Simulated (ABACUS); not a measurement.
## MnIr under changes of volume

One of the cells (13.535 Å³/atom); the others are scaled copies at fixed shape and fractional positions:

```
Ir Mn
1.0
     2.72590    0.00000    0.00000
     0.00000    2.72590    0.00000
     0.00000    0.00000    3.64300
Ir Mn
1 1
Cartesian
  0.0000 0.0000 0.0000
  1.3629 1.3629 1.8215
```

| Item | Value |
| --- | --- |
| Program | ABACUS 3.10.1 |
| Functional | PBE |
| Potentials or basis | PseudoDojo NC SR 0.4.1 PBE standard |
| Cutoff | 1320 eV |
| Density cutoff | 5279 eV |
| Basis | plane waves |
| k mesh | 10 × 10 × 7 |
| Occupations | fermi-dirac, width 0.05 eV |
| Spin | collinear spin, ferromagnetic start |
| Starting moments | [0.6, 4.0] μB |

```csv
volume (Å³/atom),energy over the lowest point (meV/atom),pressure (GPa),moment (μB per cell)
12.723,?,?,?
12.993,2.48,0.1,1.55
13.264,8.62,5.7,2.60
13.535,1.05,2.3,2.79
13.805,0.00,-1.5,2.89
14.076,5.37,-5.1,2.97
14.347,16.58,-8.4,3.04
```

Task: What does the run at 12.723 Å³/atom give?

Result: Energy over the lowest point 7.60 meV/atom; pressure 5.9 GPa; moment 1.46 μB per cell.

The energies don't lie on one smooth curve, so no fit is given. The run at 13.264 Å³/atom lies farthest off, from a change of basis, grid or state.

Energies are extrapolated to zero smearing.

Cost: 7 timed runs behind this (PBE equation of state; inputs of 2 atoms) needed 21 to 42 s of wall time each (median 39 s), on 4 MPI ranks of AMD EPYC 9R14 (Zen 4). Launch command: `OMP_NUM_THREADS=1 mpirun -np 4 abacus > log`. The hosts were shared, so the times are rough.
